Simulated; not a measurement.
## Relaxation of V$_{2}$H

Theory: DFT r2SCAN, scalar-relativistic, plane waves, PAW. Settings: 500 eV cutoff, 18×18×10 k-mesh, Gaussian smearing of 0.10 eV, no spin polarisation.

What was changed: relaxed at 25 GPa.

Other phases may be more stable at this pressure.

Command:

```bash
dft run input.yaml --threads 1 --pin off --max-ram 2560MiB --backend cpu --events-out ev --progress --plain --runs-dir out
```

Input:

```yaml
crystal:
  lattice:
    - [2.1334141231, -1.4165139162, -0.0372912302]
    - [2.1334141231, 1.4165139162, -0.0372912302]
    - [-0.482969592, 0.0, 4.2564140594]
  atoms:
    - { symbol: V, position: [0.77066964, 0.77066964, 0.7334965382] }
    - { symbol: V, position: [0.22933036, 0.22933036, 0.2665034618] }
    - { symbol: H, position: [0.5, 0.5, 0.0] }
basis:
  ecutwfc: 500
kpoints:
  mp_grid: { grid: [18, 18, 10] }
hamiltonian:
  xc: r2scan
scf:
  occupations: { method: gaussian, width: 0.1 }
output:
  forces: true
  stress: true
  eigenvalues: true
relax:
  adjacent_minimum: "off"
  f_tol: 0.008
  max_steps: 50
  cell: { stress_tol: 0.08, p_target: 25.0 }
```

F is the free energy. Steps run on the plane waves of an earlier cell, but the last one, and at times one on the way, on a freshly chosen basis, so a repeated geometry can differ a little in energy. The relaxation lowers the enthalpy F + PV at the target pressure, so F itself can rise.

Steps:

```tsv
step	F − F(1) (eV)	largest force component (eV/Å)	V (Å³/atom)	P (GPa)
1	0.0000	0.025	8.558	25.75
2	-0.0099	0.011	8.579	25.00
3	-0.0095	0.001	8.578	25.01
4	-0.0100	0.004	8.579	24.98
5	-0.0096	0.001	8.578	25.00
6	-0.0096	0.001	8.578	25.00
```

Relaxed structure:

```xyz
3
Lattice="2.1325 -1.4182 -0.0415 2.1325 1.4182 -0.0415 -0.4910 0.0000 4.2640" Properties=species:S:1:pos:R:3 pbc="T T T"
V     2.9292    0.0000    3.0648
V     0.8449    0.0000    1.1163
H     2.1325    0.0000   -0.0415
```

It takes space group C2/m (No. 12, monoclinic). The conventional cell has a = 4.266 Å, b = 2.836 Å, c = 4.292 Å, α = 90.00°, β = 97.68°, γ = 90.00°. V (site symmetry m) is surrounded by 1 H at 1.73 Å. Around H (site symmetry 2/m) lie 2 V at 1.73 Å.

The run converged. The run took 4.8 min on 1 thread of Arm Neoverse V1, on a shared host, peak memory 0.72 GiB.